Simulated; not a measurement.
## CdTe under changes of volume

One of the cells (36.380 Å³/atom); the others are scaled copies at fixed shape and fractional positions:

```
CELL_PARAMETERS angstrom
2.36054 -4.03615 0.00000
2.36054 4.03615 0.00000
0.00000 0.00000 7.63690
ATOMIC_POSITIONS crystal
Te 0.18219 0.81781 0.62483
Te 0.81781 0.18219 0.12483
Cd 0.84847 0.15153 0.50017
Cd 0.15153 0.84847 0.00017
```

Measurements of this composition are mostly on another form, of space group No. 216.

- Program: an electronic-structure code
- Functional: PBE
- Potentials or basis: built-in PAW
- Cutoff: 420 eV (not typed: the program's choice for these potentials)
- k mesh: 7 × 7 × 4
- Occupations: fermi-dirac, width 0.05 eV
- Spin: no spin polarisation

```tsv
volume (Å³/atom)	energy over the lowest point (meV/atom)	pressure (GPa)	gap on the mesh (eV)	largest force (eV/Å)
34.197	13.43	2.3	0.80	0.035
34.925	5.17	1.4	0.73	0.040
35.653	0.84	0.6	0.67	0.050
36.380	0.00	-0.2	0.61	0.060
37.108	2.27	-0.8	0.55	0.069
37.835	?	?	?	?
38.563	14.81	-1.9	0.44	0.085
```

What does the run at 37.835 Å³/atom give?

Energy over the lowest point 7.31 meV/atom; pressure -1.4 GPa; gap on the mesh 0.49 eV; largest force 0.077 eV/Å.

Worked out: A Birch-Murnaghan fit of order 3 (a polynomial in V^(-2/3)) to the other rows has its minimum at 36.20 Å³/atom with B0 = V·E''(V) = 35 GPa and B' = 4.8 at fixed shape and positions, which overstates the stiffness. It gives 7.30 meV/atom at 37.835 Å³/atom, against the run's 7.31, and -dE/dV = -1.4 GPa, against -1.4. A straight line through the other rows of the gap, of slope -2.98 eV per unit of ln V (its deformation potential), gives 0.49 eV, against the run's 0.49.

Energies are extrapolated to zero smearing.

Caveats: odd divisions of the mesh miss points on the zone boundary, where band edges often lie, so the gap on the mesh can be too wide; spin-orbit coupling is left out, which moves the levels of the heavy elements.

Time and hardware: 7 timed runs behind this (PBE single point; inputs of 4 atoms) took 8.6 to 14 s of wall time each (median 9 s), on 2 threads of AMD EPYC 7B13 (Zen 3). Launch command: `dft run input.yaml --threads 2 --pin off --max-ram 5120MiB --backend cpu --events-out ev --progress --plain --runs-dir out`. The hosts were shared, so the times are rough. The program was a development build.
